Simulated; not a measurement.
## KCrO₂ (R-3m): exchange between two sublattices

Computed with an electronic-structure code (plane waves, PAW): PBE+U, U_eff = 4.0 eV (Dudarev form) on Cr d, fully localised double counting, scalar-relativistic datasets, 420 eV, PAW set soft_2, 7×7×7 mesh, Gaussian smearing of 0.05 eV.

```
CELL_PARAMETERS angstrom
1.52212 0.87880 5.96407
-1.52212 -0.87880 11.92814
0.00000 -3.51519 11.92814
ATOMIC_POSITIONS crystal
K 0.00000 0.00000 0.00000
Cr 0.50000 0.50000 0.00000
O 0.22410 0.22410 0.00000
O 0.77590 0.77590 0.00000
K 0.00000 0.00000 0.50000
Cr 0.50000 0.50000 0.50000
O 0.22410 0.22410 0.50000
O 0.77590 0.77590 0.50000
```

The structure is that of a cell as deposited in COD, unrelaxed. The cell shown is twice the primitive one, so that more magnetic patterns fit.

Cell and atoms stay fixed; no spin–orbit coupling. The cell holds two magnetic ions, atoms 2 and 6, and the lowest free states with their moments parallel and opposed are compared.

Problem. Which order lies lower, by how much, and what else changes?

Solution. The parallel one, by 1.4 meV/atom (5.6 meV per magnetic ion). Parallel: gap 3.07 eV, moments Cr 2.54 μB (cell 6.00 μB), pressure 6.3 GPa. Opposed: gap 3.31 eV, moments Cr 2.50, -2.50 μB, pressure 6.0 GPa.

Both states fill the shells alike (parallel: Cr 3↑ 0↓, 4.32 e; opposed: Cr 3↑ 0↓, 4.32 e; Cr 0↑ 3↓, 4.32 e; their occupation matrices agree within 0.15, spins exchanged on the turned ion), so they differ in the order of the moments and not in the filling. A natural orbital (eigenvector of a shell's occupation matrix) is counted as filled above 0.75 (0.9 in a metal) and as partly filled from 0.35 up to that; ↑ and ↓ are the spin channels. The gap is wider by 0.24 eV with opposed moments; with parallel ones the gaps within each spin are 3.07 and 4.39 eV. With spin off the cell lies 775.6 meV/atom from the lower state (gap zero (metallic)).

In the opposed pattern, atom 2 has 4 of its 6 magnetic neighbours at 3.04 Å, 4 of 6 at 5.27 Å, 0 of 6 at 6.09 Å, 4 of 6 at 6.22 Å turned against it; the energy difference holds only the couplings to turned neighbours.

In the lower state the fixed cell carries a pressure of 6.3 GPa (the cell is smaller than this level of theory would relax to) and forces up to 0.11 eV/Å; relaxing would change energies and could change the order of close states.

Only these patterns were run; an order that needs another cell may lie lower. At this level the cell was started in 18 ways, of which 6 didn't converge. For metallic states the mesh is coarse, so energy differences carry some meV/atom. U is one value of a scan, not fitted to this compound, so the states needn't resemble the real material's. A gap on the mesh alone may shrink between mesh points. Site moments are integrated in small spheres and here fall short of the shell's N↑ − N↓.

Time and hardware: 12 timed runs behind this (inputs of 8 atoms) needed 19 to 93 s of wall time each (median 46 s), on 4 threads of Arm Neoverse V2. Launch command: `dft run input.yaml --threads 4 --pin off --max-ram 6144MiB --backend cpu --events-out ev --progress --plain --runs-dir out`. The hosts were shared with other jobs. The program was a development build.
